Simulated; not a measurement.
## Relaxing V₃Sn

Theory: DFT PBE, scalar-relativistic, plane waves, PAW. Cutoff 420 eV, Γ-centred k mesh, Gaussian smearing, no spin polarisation in the final step.

This is the end of a relaxation of cell and atoms.

```
CELL_PARAMETERS angstrom
4.96222 0.00000 0.00000
0.00000 4.96222 0.00000
0.00000 0.00000 4.96222
ATOMIC_POSITIONS crystal
V 0.25000 0.00000 0.50000
V 0.50000 0.75000 0.00000
V 0.75000 0.00000 0.50000
V 0.50000 0.25000 0.00000
V 0.00000 0.50000 0.75000
V 0.00000 0.50000 0.25000
Sn 0.00000 0.00000 0.00000
Sn 0.50000 0.50000 0.50000
```

Formation energies are uncorrected and refer to the elements' standard structures at the same level.

(1) What space group does it have?

(2) How far does it lie from the elements in energy?

(3) Is it a metal?

Answers

(1) Pm-3n (No. 223). Conventional cell: a = 4.962 Å. V is coordinated by 2 V at 2.48 Å, 4 Sn at 2.77 Å and 8 V at 3.04 Å; Sn is coordinated by 12 V at 2.77 Å.

(2) -0.06 eV/atom.

(3) Yes, bands cross the Fermi level on the 8×8×8 mesh.

The final run used a 8×8×8 mesh on its 8-atom cell and 0.10 eV smearing. For metals, differences of a few meV/atom aren't resolved.

Cost: 2 runs of about 2 core-minutes in all, on Arm Neoverse V1 (shared hosts).